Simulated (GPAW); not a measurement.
# GaP (F-43m) in GPAW: settings compared, part 2 of 2

GPAW 26.7.0. The steps go on from the part before.

### 4 Equation of state, vdW-DF

The input, run.py:

```python
from ase import Atoms
from ase.eos import EquationOfState
from ase.io import Trajectory
from ase.units import GPa
from gpaw import GPAW, PW

atoms = Atoms(['Ga', 'P'],
              cell=[[0.0, 2.72525, 2.72525],
                    [2.72525, 0.0, 2.72525],
                    [2.72525, 2.72525, 0.0]],
              scaled_positions=[[0.0, 0.0, 0.0],
                                [0.75, 0.75, 0.75]],
              pbc=True)

traj = Trajectory('eos.traj', 'w')
volumes, energies = [], []
for x in [0.94, 0.96, 0.98, 1.0, 1.02, 1.04, 1.06]:
    a = atoms.copy()
    a.set_cell(atoms.cell * x**(1 / 3), scale_atoms=True)
    calc = GPAW(mode=PW(600),
                xc={'name': 'vdW-DF', 'backend': 'libvdwxc'},
                kpts={'size': (8, 8, 8), 'gamma': True},
                occupations={'name': 'fermi-dirac', 'width': 0.05},
                nbands=11,
                convergence={'density': 1e-05, 'energy': 1e-05},
                maxiter=150,
                txt=f'eos-{x:.2f}.txt')
    a.calc = calc
    energies.append(a.get_potential_energy(force_consistent=True))
    volumes.append(a.get_volume())
    calc.write(f'eos-{x:.2f}.gpw')
    traj.write(a)
    print(f'{x:.2f} {volumes[-1]:10.4f} A^3 {energies[-1]:14.6f} eV', flush=True)

v0, e0, B = EquationOfState(volumes, energies, eos='birchmurnaghan').fit()
print(f'V0 = {v0:.4f} A^3, E0 = {e0:.6f} eV, B0 = {B / GPa:.2f} GPa')
```

Potentials or basis: GPAW PAW data sets (gpaw-data 1.2.1), pw.

Command:

```
OMP_NUM_THREADS=1 python run.py
```

Log:

```text
__  _  _
 | _ |_)|_||  |
 |__||  | ||/\| - 26.7.0

Input parameters:
  mode=PW(ecut=600.0),
  convergence={'density': 1e-05, 'energy': 1e-05},
  kpts=MonkhorstPack(size=(8, 8, 8), gamma=True),
  maxiter=150,
  nbands=11,
  occupations=Occupations(name='fermi-dirac', width=0.05),
  xc=XC(name='vdW-DF', backend='libvdwxc')

Diagonalizing LCAO Hamiltonian
Converting LCAO to pw mode

                    P

       Ga

Atoms  # Å, Bohr magnetons
|   | symbol |        x |        y |        z |    initial magnetic moments |
|---|--------|----------|----------|----------|-----------------------------|
| 0 |     Ga | 0.000000 | 0.000000 | 0.000000 | ( 0.0000,  0.0000,  0.0000) |
| 1 |      P | 4.032627 | 4.032627 | 4.032627 | ( 0.0000,  0.0000,  0.0000) |

Unit cell  # Å
| periodic |        x |        y |        z |  lengths |    angles |
[... 171 lines left out ...]
|iter:   1| |  -57.451721 | -0.23 |       |
|iter:   2| |  -57.408483 | -2.35 | -0.81 |
|iter:   3| |  -57.231865 | -1.71 | -0.85 |
|iter:   4| |  -57.235010 | -3.38 | -1.48 |
|iter:   5| |  -57.235710 | -4.25 | -1.96 |
|iter:   6| |  -57.235763 | -5.34 | -2.78 |
|iter:   7| |  -57.235765c| -6.84 | -3.62 |
|iter:   8| |  -57.235766c| -7.88c| -4.06 |
|iter:   9| |  -57.235766c| -8.49c| -5.33c|

Converged in 9 steps
Energy contributions relative to reference atoms: (reference = -62194.484879)

Energy contributions:
  Kinetic:          34.778978
  Coulomb:         -30.301941
  Zero:             -0.005129
  External:          0.000000
  Xc:              -61.707673
  Entropy:          -0.000000
  Spinorbit:         0.000000
  ----------------------------
  Free energy:     -57.235766
  Extrapolated:    -57.235766

dipole moment: (-10.618080, -10.618080, -10.618080)  # |e|*Ang

Fermi level: 6.284
Eigenvalues  # (at kpt = [0.000, 0.000, 0.000])
| band index |      eig [eV] | occ [0-2] |
|------------|---------------|-----------|
|          0 |        -7.282 |     2.000 |
|          1 |         5.427 |     2.000 |
|          2 |         5.427 |     2.000 |
|          3 |         5.427 |     2.000 |
|          4 |         7.766 |     0.000 |
|          5 |         9.439 |     0.000 |
|          6 |         9.439 |     0.000 |
|          7 |         9.439 |     0.000 |
|          8 |        14.813 |     0.000 |
|          9 |        15.227 |     0.000 |
|         10 |        15.227 |     0.000 |

Gap: 1.770 eV
Transition (v -> c):
  (s=0, k=0, n=3, [0.00, 0.00, 0.00]) -> (s=0, k=12, n=4, [0.38, 0.38, 0.00])
Direct/indirect transitions are different
Direct gap: 2.340 eV
Transition at: (s=0, k=0, n=3, [0.00, 0.00, 0.00])
# Writing to eos-0.96.gpw (mode='')
```

eos-0.94.txt:

```text
SCF iterations
|iter     | |      energy | eigst |  dens |
|---------|-|-------------|-------|-------|
|iter:   1| |  -57.386096 | -0.22 |       |
|iter:   2| |  -57.342415 | -2.34 | -0.81 |
|iter:   3| |  -57.160075 | -1.69 | -0.84 |
|iter:   4| |  -57.163164 | -3.35 | -1.48 |
[... 32 lines left out ...]
|          5 |         9.669 |     0.000 |
|          6 |         9.669 |     0.000 |
|          7 |         9.669 |     0.000 |
|          8 |        15.153 |     0.000 |
|          9 |        15.487 |     0.000 |
|         10 |        15.487 |     0.000 |

Gap: 1.726 eV
Transition (v -> c):
  (s=0, k=0, n=3, [0.00, 0.00, 0.00]) -> (s=0, k=24, n=4, [0.50, 0.50, 0.00])
Direct/indirect transitions are different
Direct gap: 2.527 eV
Transition at: (s=0, k=0, n=3, [0.00, 0.00, 0.00])
# Writing to eos-0.94.gpw (mode='')
```

What came out:

```yaml
Equilibrium_volume: "22.20 Å³/atom (rough: see the caveat)"
Bulk_modulus: 73 GPa (rough)
```

Energy against volume, from the lowest point:
```
volume (Å³/atom)  energy (meV/atom)
          19.026             129.24
          19.431              93.33
          19.836              63.91
          20.240              40.36
          20.645              22.21
          21.050               8.92
          21.455               0.00
```

Caveat: the data sets keep Ga 3d, Li 1s and Be 1s frozen, and some such compounds lay over 1.5 % in volume off other programs; the minimum lies near or beyond the end of the volumes run; the PAW data sets were made with another functional, which shifts forces and pressure a little.

### 5 Equation of state, PBE

Changes to run.py since step 4:

```diff
@@ -1,14 +1,7 @@
-from ase import Atoms
 from ase.eos import EquationOfState
-from ase.io import Trajectory
+from ase.io import Trajectory, read
 from ase.units import GPa
-from gpaw import GPAW, PW
+from gpaw import GPAW
 
-atoms = Atoms(['Ga', 'P'],
-              cell=[[0.0, 2.72525, 2.72525],
-                    [2.72525, 0.0, 2.72525],
-                    [2.72525, 2.72525, 0.0]],
-              scaled_positions=[[0.0, 0.0, 0.0],
-                                [0.75, 0.75, 0.75]],
-              pbc=True)
+atoms = read('GaP.xyz')
 
@@ -19,4 +12,5 @@
     a.set_cell(atoms.cell * x**(1 / 3), scale_atoms=True)
-    calc = GPAW(mode=PW(600),
-                xc={'name': 'vdW-DF', 'backend': 'libvdwxc'},
+    calc = GPAW(mode='fd',
+                h=0.16,
+                xc='PBE',
                 kpts={'size': (8, 8, 8), 'gamma': True},
```

The input, GaP.xyz:

```xyz
2
Lattice="0.0000000000 2.7252500000 2.7252500000 2.7252500000 0.0000000000 2.7252500000 2.7252500000 2.7252500000 0.0000000000" Properties=species:S:1:pos:R:3 pbc="T T T"
Ga     0.0000000000      0.0000000000      0.0000000000
P      4.0878750000      4.0878750000      4.0878750000
```

Potentials or basis: GPAW PAW data sets (gpaw-data 1.2.1), fd.

Command:

```
OMP_NUM_THREADS=1 python run.py
```

Hardware: 1 thread of Intel Xeon Platinum 8488C (Sapphire Rapids), shared host.

The run converged. Its results:

| Property | Result |
| --- | --- |
| Equilibrium volume | 21.27 Å³/atom |
| Bulk modulus | 81 GPa |
| Pressure derivative of the bulk modulus | 4.4 |

Energy against volume, from the lowest point:
```tsv
volume (Å³/atom)	energy (meV/atom)
19.026	73.01
19.431	47.13
19.836	27.49
20.240	13.48
20.645	4.58
21.050	0.25
21.455	0.00
```

Caveat: the data sets keep Ga 3d, Li 1s and Be 1s frozen, and some such compounds lay over 1.5 % in volume off other programs.

### 6 Overview

```csv
task,level,potentials or basis,cutoff (eV),band path,band points,data set,grid spacing,gap on the mesh (eV)
band structure,PBE,"GPAW PAW data sets (gpaw-data 1.2.1), lcao:dzp",-,"GXWKGLUWLK,UX",80,-,0.2 Å,1.72
band structure,LDA,"JTH PAW 2.0, LDA, pw",600,"GXWKGLUWLK,UX",60,"Ga jth, P jth",-,1.50
equation of state,vdW-DF,"GPAW PAW data sets (gpaw-data 1.2.1), pw",600,-,-,-,-,-
equation of state,PBE,"GPAW PAW data sets (gpaw-data 1.2.1), fd",-,-,-,-,0.16 Å,-
```

Alike in all rows: no spin polarisation; cell as given; k mesh 8 × 8 × 8; smearing fermi-dirac 0.05 eV.

Caveats: the data sets keep Ga 3d, Li 1s and Be 1s frozen, and some such compounds lay over 1.5 % in volume off other programs (some runs); the basis of atomic orbitals isn't converged, which shifts pressures, moduli and gaps (some runs); the program truncates these outside data sets (some runs); the minimum lies near or beyond the end of the volumes run (some runs); the PAW data sets were made with another functional, which shifts forces and pressure a little (some runs).

Absolute energies hang on the potentials; compare differences alone.

### 7 Comparison with measurements

Step 2. Measured gap of GaP: 2.34 eV (indirect; 10 K; quoted in “Stacking defects in GaP nanowires: Electronic structure and optical properties”, 2018, arxiv:1810.01194). This calculation gives 1.68 eV (-0.66 eV). Spin-orbit coupling on Ga is left out. The value is that of PBE in an atomic basis (GPAW PAW data sets (gpaw-data 1.2.1), lcao:dzp), whose error adds to the functional's,, without temperature or zero-point motion. Semilocal functionals fall short of measured gaps as a rule.

Step 3. A measured gap of GaP is 2.34 eV (indirect; 10 K; quoted in “Stacking defects in GaP nanowires: Electronic structure and optical properties”, 2018, arxiv:1810.01194); the calculated 1.45 eV misses it by -0.89 eV. Spin-orbit coupling on Ga is left out. The value is that of LDA, without temperature or zero-point motion. Semilocal functionals fall short of measured gaps as a rule.

Step 5. Against the measured bulk modulus of GaP, 87.5 GPa (“Phosphorous dimerization in GaP at high pressure”, 2017, arxiv:1709.06667), the calculated 81 GPa is off by -7.7 %. The fit is for a static lattice scaled at fixed shape and fixed fractional positions.
